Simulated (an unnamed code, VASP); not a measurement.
BP: VASP beside the unnamed code

```
CELL_PARAMETERS angstrom
3.19974 0.00000 0.00000
-1.59987 2.77106 0.00000
0.00000 0.00000 5.30562
ATOMIC_POSITIONS crystal
B 0.66667 0.33333 0.50038
B 0.33333 0.66667 0.00038
P 0.66667 0.33333 0.87462
P 0.33333 0.66667 0.37462
```

Measurements of this composition are mostly on another form, of space group No. 216.

Alike in both runs: functional PBE; k mesh 12 × 12 × 6; occupations gaussian, width 0.02 eV; no spin polarisation.

The unnamed code relaxed the structure, and its values are those at the end. VASP's run is a single point on that final structure, the one shown.

|  | VASP | unnamed code |
| --- | --- | --- |
| version | VASP 6.6.1 | unnamed code |
| potentials or method | VASP PAW PBE potentials, release 64 (B, P) | scalar-relativistic, plane waves, PAW |
| plane-wave cutoff (eV) | 520 | 420 |
| valence electrons in the cell | 16 | 16 |

```tsv
	VASP	unnamed code	unnamed code less VASP
gap on the k mesh at the Fermi level (eV)	1.07	1.08	+0.006
least direct gap on the mesh (eV)	2.73	2.74	+0.005
pressure (GPa)	-0.2	0.0	+0.23
```

The functional is the same, so the differences come from potentials, cutoffs and numerics.

A k mesh can miss the band edges. As with any semilocal functional, this PBE gap is likely too small.

Time and hardware:

|  | VASP | unnamed code |
| --- | --- | --- |
| wall time | not given | 5.8 s |
| run on | 1 core | 4 threads |
| processor | AMD EPYC 7R43 (Zen 3) | Intel Xeon 6975P-C (Granite Rapids) |
| launch command | `mpirun -np 1 vasp_std > vasp.out` | `dft run input.yaml --threads 4 --pin off --max-ram 8192MiB --backend cpu --events-out ev --progress --plain --runs-dir out` |

Each time is that of a single run on a shared host, so it is rough. The unnamed code's time covers its whole relaxation, of 6 steps. The unnamed code was a development build. These times show the scale of the cost.
